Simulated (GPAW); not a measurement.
Wanted: an ASE script for a GPAW 26.7.0 run.

* Task: relaxation of cell and atoms
* Functional: PBEsol
* Dispersion: D3(BJ)
* Potentials or basis: PAW data sets generated in the run's folder for this functional
* Cutoff: 800 eV
* Basis: pw
* k mesh: 10 × 10 × 10
* Occupations: fermi-dirac, width 0.05 eV
* Spin: no spin polarisation
* Maxiter: 150
* Optimizer: BFGS
* Fmax: 0.02 eV/Å
* Max steps: 60
* Convergence: density=1e-05 forces=0.0001

The system is BP.

```
P B
1.0
     0.00000    2.26900    2.26900
     2.26900    0.00000    2.26900
     2.26900    2.26900    0.00000
P B
1 1
Direct
  0.75000 0.75000 0.75000
  0.00000 0.00000 0.00000
```

One way to write it, as run:

run.py

```python
from ase import Atoms
from ase.calculators.mixing import SumCalculator
from ase.filters import FrechetCellFilter
from ase.io import write
from ase.optimize import BFGS
from dftd3.ase import DFTD3
from gpaw import GPAW, PW, setup_paths

setup_paths.insert(0, '.')

atoms = Atoms(['P', 'B'],
              cell=[[0.0, 2.269, 2.269],
                    [2.269, 0.0, 2.269],
                    [2.269, 2.269, 0.0]],
              scaled_positions=[[0.75, 0.75, 0.75],
                                [0.0, 0.0, 0.0]],
              pbc=True)

calc = GPAW(mode=PW(800),
            xc='PBEsol',
            kpts={'size': (10, 10, 10), 'gamma': True},
            occupations={'name': 'fermi-dirac', 'width': 0.05},
            nbands=11,
            convergence={'density': 1e-05, 'forces': 0.0001},
            maxiter=150,
            txt='gpaw.txt')
atoms.calc = SumCalculator([calc, DFTD3(method='pbesol', damping='d3bj')])
opt = BFGS(FrechetCellFilter(atoms), trajectory='relax.traj', logfile='-')
done = opt.run(fmax=0.02, steps=60)
calc.write('gs.gpw')
write('result.traj', atoms)
print('Converged:', done)
print('Cell:', atoms.cell.cellpar().round(4))
print('Volume:', round(atoms.get_volume(), 4))
print(atoms.get_scaled_positions().round(5))
```

Potentials or basis: PAW data sets generated in the run's folder for this functional, pw.

The run is started by

```bash
$ gpaw-setup -f PBEsol B P
$ OMP_NUM_THREADS=1 python run.py
```

Results of the run:

```json
{
 "Relaxed volume": "11.31 Å³/atom",
 "Relaxed cell": "a = 3.175 Å, b = 3.175 Å, c = 3.175 Å, α = 60.00°, β = 60.00°, γ = 60.00°",
 "Space group after relaxing (to 0.05 Å)": "F-43m (No. 216)",
 "Energy gained by relaxing": "5.7 meV/atom",
 "Ionic steps": "3",
 "Pressure after relaxing": "0.1 GPa",
 "Band gap on the k mesh": "1.09 eV, indirect (least direct gap 3.41 eV)",
 "Dispersion energy per atom": "-0.259 eV"
}
```

Caveat: the real-space grid changes only in steps as the cell moves.

It took 60 s on 1 thread of Arm Neoverse N1, with other jobs on the host, peak memory 0.19 GiB.
